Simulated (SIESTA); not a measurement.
Runs of SIESTA 5.4.2 on SiS2. The structure is tetragonal, space group I-42d (No. 122). Conventional cell: a = 5.559 Å, b = 5.559 Å, c = 8.674 Å, α = 90.00°, β = 90.00°, γ = 90.00°. S (site symmetry 2) has 2 Si at 2.14 Å as nearest neighbours. Si (site symmetry -4) is surrounded by 4 S at 2.14 Å. The cell comes from a database or a generator and needn't be the stable form of this composition.

```csv
task,level,potentials or basis,k mesh,gap on the mesh (eV),pressure (GPa),V0 of scaled cells (Å³/atom),B0 (GPa),largest force (eV/Å)
equation of state,PBEsol,"PseudoDojo 0.4 standard (PBEsol files), DZP (energy shift 0.003 Ry)",5 × 5 × 5,-,-,22.75,(a),-
band structure,PBEsol,"PseudoDojo 0.4 standard (PBEsol files), DZP (energy shift 0.003 Ry)",7 × 7 × 7,3.03,1.4,-,-,0.52
equation of state,LDA,"PseudoDojo 0.4 standard (LDA files), DZP (energy shift 0.003 Ry)",5 × 5 × 5,-,-,22.20,(b),-
band structure,LDA,"PseudoDojo 0.4 standard (LDA files), DZP (energy shift 0.003 Ry)",7 × 7 × 7,2.97,-0.5,-,-,0.38
```

Alike in all rows: no spin polarisation; cell as given; smearing fermi-dirac 0.05 eV; grid cutoff 500 Ry; energy shift 0.003 Ry.

Estimate the missing entries.

(a) 77; (b) 81.

Caveats: the basis of atomic orbitals isn't converged, which shifts pressures, moduli and gaps; the cell was scaled at fixed shape and fractional positions, which overstates the stiffness of a crystal with free parameters, most of all of layers and chains (some runs).

A k mesh can miss the band edges.

Wall times with 6 atoms in the input: LDA band structure, 36 s; PBEsol band structure, 37 s; LDA equation of state, 3.8 min; PBEsol equation of state, 3.9 min. They ran on one thread of Arm Neoverse V2. Each time covers all that its run computed. The hosts were shared, so the times are rough.
